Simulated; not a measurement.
Sensitivity of the gradients in BiBr₃ to the input

Cell: a Materials Project structure (computed, not necessarily an observed phase).

```cif
data_BiBr3
_symmetry_space_group_name_H-M 'P2_1/c'
_symmetry_Int_Tables_number 14
_cell_length_a 7.2907
_cell_length_b 10.2443
_cell_length_c 8.2683
_cell_angle_alpha 90.000
_cell_angle_beta 108.221
_cell_angle_gamma 90.000
loop_
_atom_site_label
_atom_site_type_symbol
_atom_site_symmetry_multiplicity
_atom_site_Wyckoff_symbol
_atom_site_fract_x
_atom_site_fract_y
_atom_site_fract_z
Bi Bi 4 e 0.9707 0.8159 0.8351
Br5 Br 4 e 0.6835 0.7508 0.0389
Br8 Br 4 e 0.2125 0.5920 0.1681
Br12 Br 4 e 0.7966 0.0593 0.8111
```

One atom of each set is listed.

Reference run. Level of theory: DFT, PBE, plane waves and PAW (field gradients read without the response of the frozen cores, which leaves them typically 4 to 6 % off), scalar-relativistic, 420 eV cutoff, Γ-centred 4×3×4 k-points, Fermi–Dirac smearing 0.02 eV.

Q: The input is changed as follows: `hamiltonian.dispersion`: not typed → d4. What happens to V_zz (10²¹ V/m²) and η?

A: 

| site | V_zz reference | η reference | V_zz changed | η changed |
| --- | --- | --- | --- | --- |
| Bi | 15.48 | 0.97 | 15.48 | 0.97 |
| Br5 | 28.0 | 0.83 | 28.0 | 0.83 |
| Br8 | 31.4 | 0.34 | 31.4 | 0.34 |
| Br12 | 28.4 | 0.40 | 28.4 | 0.40 |

All printed values agree. The dispersion term depends on the positions alone and leaves the density as it is. SCF iterations: 7 and 7.

On the reference run: Spin–orbit coupling is left out, which by the program's warning shifts gradients at and beside heavy atoms such as Bi by some per cent, and by up to a factor of two.

Cost: of two timed runs behind this (inputs of 16 atoms), the shorter took 46 s of wall time and the longer 47 s, on one thread of AMD EPYC 9R14 (Zen 4). Launch command: `dft run input.yaml --threads 1 --pin off --max-ram 3072MiB --backend cpu --events-out ev --progress --plain --runs-dir out`. The hosts were shared with other jobs. The program was a development build.
